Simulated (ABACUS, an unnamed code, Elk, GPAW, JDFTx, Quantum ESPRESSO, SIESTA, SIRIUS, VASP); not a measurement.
## One calculation of CaO, 10 ways

```
Ca O
1.0
     0.00000    2.40356    2.40356
     2.40356    0.00000    2.40356
     2.40356    2.40356    0.00000
Ca O
1 1
Direct
  0.00000 0.00000 0.00000
  0.50000 0.50000 0.50000
```

The cell is a database's computed one, not the measured one.

Alike in all runs: task equation of state; functional PBE; k mesh 10 × 10 × 10; occupations fermi-dirac, width 0.05 eV; no spin polarisation; no spin-orbit coupling.

```tsv
program and potentials	plane-wave cutoff (eV)	notes	equilibrium volume (Å³/atom)	bulk modulus (GPa)
SIESTA, files PseudoDojo sr-pbe-0.4.1-standard, DZP (energy shift 0.003 Ry; two zetas on semicore shells; d shell added on Ca)	-	atomic basis	14.16	107.9
unnamed code, all-electron LAPW, scalar-relativistic	-	-	14.09	105.3
JDFTx, PseudoDojo-SR-PBE-0.5-standard	1143	-	14.06	105.5
unnamed code, unnamed-code PAW (earlier soft set)	420	-	14.09	105.3
GPAW, GPAW PAW data sets (gpaw-data 1.2.1)	800	-	14.17	104.5
Elk, all-electron APW+lo, large basis	-	-	14.09	105.2
SIRIUS, PseudoDojo 0.4.1 PBE standard (scalar relativistic)	1152	-	14.06	105.5
VASP, PBE PAW files Ca_sv, O, 520 eV	520	-	14.19	105.1
ABACUS, PseudoDojo NC SR 0.4.1 PBE standard, plane waves	1143	-	14.06	105.5
Quantum ESPRESSO, SSSP 1.3 efficiency PBE	748	-	14.09	105.2
```

The equilibrium volume spans 14.06 (JDFTx, PseudoDojo-SR-PBE-0.5-standard) to 14.19 Å³/atom (VASP, PBE PAW files Ca_sv, O, 520 eV), with all-electron results at 14.09. The bulk modulus spans 104.5 (GPAW, GPAW PAW data sets (gpaw-data 1.2.1)) to 107.9 GPa (SIESTA, files PseudoDojo sr-pbe-0.4.1-standard, DZP (energy shift 0.003 Ry; two zetas on semicore shells; d shell added on Ca)), with all-electron results at 105.2 to 105.3. Rows in atomic bases carry the error of their basis and grid, which can be large.

Differences between rows come from potentials, basis sets and numerical settings, since the functional is the same but for its coding. Runs on potential files found faulty are left out.

Cost (inputs of 2 atoms): PBE equation of state in the unnamed code (2 runs), 6.2 to 52 s each on one thread. Each time covers all that its run computed. The hosts were shared, and the unnamed code was a development build. Quantum ESPRESSO was version 7.5.
